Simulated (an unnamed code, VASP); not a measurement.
**Two plane-wave programs on ZrO2**

```xyz
3
Lattice="0.0000 2.5197 2.6348 2.5197 0.0000 2.6348 2.5197 2.5197 0.0000" Properties=species:S:1:pos:R:3 pbc="T T T"
Zr    0.0000    0.0000    0.0000
O     1.2599    1.2599    1.3174
O     3.7796    3.7796    3.9522
```

Change from the starting cell: strain +e along x and -e along y +0.0000, strain +e along z and -e/2 along x and y +0.0300.

Alike in both runs: task single point; functional PBE; k mesh 8 × 8 × 8; occupations gaussian, width 0.05 eV; no spin polarisation.

|  | VASP | unnamed code |
| --- | --- | --- |
| version | VASP 6.6.1 | unnamed code |
| potentials or method | VASP PAW PBE potentials, release 64 (Zr_sv, O) | scalar-relativistic, plane waves, PAW |
| plane-wave cutoff (eV) | 520 | 520 |
| valence electrons in the cell | 24 | 24 |

|  | VASP | unnamed code | unnamed code less VASP |
| --- | --- | --- | --- |
| gap on the k mesh at the Fermi level (eV) | 2.88 | 2.89 | +0.008 |
| least direct gap on the mesh (eV) | 3.39 | 3.40 | +0.008 |
| pressure (GPa) | 0.5 | 0.2 | -0.31 |
| largest component of the traceless stress (GPa) | 12.82 | 12.83 | +0.011 |

A k mesh can miss the band edges.

Run times:

- unnamed code: 2 s of wall time on 1 thread of an Arm Neoverse V2, started by `dft run input.yaml --threads 1 --pin off --max-ram 2048MiB --backend cpu --events-out ev --progress --plain --runs-dir out`.

Each run was timed once on a host shared with other jobs, which can slow it. A run may also have computed things that aren't shown. The unnamed code was a development build.
